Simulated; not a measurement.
A (001) slab of Ni3Sn (P6_3/mmc (No. 194)), 5 planes, outer planes Ni3Sn (top) and Ni3Sn (bottom), with 20 atoms (Ni15Sn5) in a surface cell of A = 23.697 Å², as cut from the bulk:

```yaml
crystal:
  lattice:
    - [5.23097, 0.00000, 0.00000]
    - [-2.61548, 4.53015, 0.00000]
    - [0.00000, 0.00000, 23.38624]
  atoms:
    - { symbol: Ni, position: [0.31892, 0.15946, 0.32070] }
    - { symbol: Ni, position: [0.84054, 0.15946, 0.32070] }
    - { symbol: Ni, position: [0.84054, 0.68108, 0.32070] }
    - { symbol: Sn, position: [0.33333, 0.66667, 0.32070] }
    - { symbol: Ni, position: [0.15946, 0.31892, 0.41035] }
    - { symbol: Ni, position: [0.68108, 0.84054, 0.41035] }
    - { symbol: Ni, position: [0.15946, 0.84054, 0.41035] }
    - { symbol: Sn, position: [0.66667, 0.33333, 0.41035] }
    - { symbol: Ni, position: [0.31892, 0.15946, 0.50000] }
    - { symbol: Ni, position: [0.84054, 0.15946, 0.50000] }
    - { symbol: Ni, position: [0.84054, 0.68108, 0.50000] }
    - { symbol: Sn, position: [0.33333, 0.66667, 0.50000] }
    - { symbol: Ni, position: [0.15946, 0.31892, 0.58965] }
    - { symbol: Ni, position: [0.68108, 0.84054, 0.58965] }
    - { symbol: Ni, position: [0.15946, 0.84054, 0.58965] }
    - { symbol: Sn, position: [0.66667, 0.33333, 0.58965] }
    - { symbol: Ni, position: [0.31892, 0.15946, 0.67930] }
    - { symbol: Ni, position: [0.84054, 0.15946, 0.67930] }
    - { symbol: Ni, position: [0.84054, 0.68108, 0.67930] }
    - { symbol: Sn, position: [0.33333, 0.66667, 0.67930] }
```

Level of theory: DFT PBEsol, scalar-relativistic, plane waves, PAW. Cutoff 420 eV; k points 9×9×1 on the computed 20-atom cell (Γ-centred); Gaussian smearing, width 0.10 eV; no spin polarisation.

Against the same 20 atoms in the bulk, the slab as cut lies 5.196 eV higher and the relaxed slab 4.949 eV higher. Bulk and slab both ran without spin polarisation, so these energies, and the surface energy and work of the cut from them, are those of a non-magnetic state, though Ni often carries moments.

(1) Work out the surface energy before and after relaxation.

(2) What is the ideal work of this cut, per area?

The slab was run without spin polarisation; whether its Ni atoms carry moments at the surface wasn't tested.

## Answers

(1) The slab has two faces, so γ = (E_slab − N·E_bulk)/(2A), the mean of both. As cut: 5.196/(2 × 23.697) = 0.1096 eV/Å², and 1 eV/Å² = 16.02 J/m², so γ = 1.76 J/m². Relaxed: 4.949/(2 × 23.697) = 0.1044 eV/Å² = 1.67 J/m². Relaxation recovers 5 % of the cost of cutting.

(2) Griffith's ideal work is 2γ: 3.51 J/m² if the new faces stay rigid, 3.35 J/m² if they relax. One thickness was run, 5 planes, so γ can still shift with it.

Cost: 4 runs of about 23 core-minutes in all, on Intel Xeon Platinum 8259CL (Skylake/Cascade Lake) (shared hosts).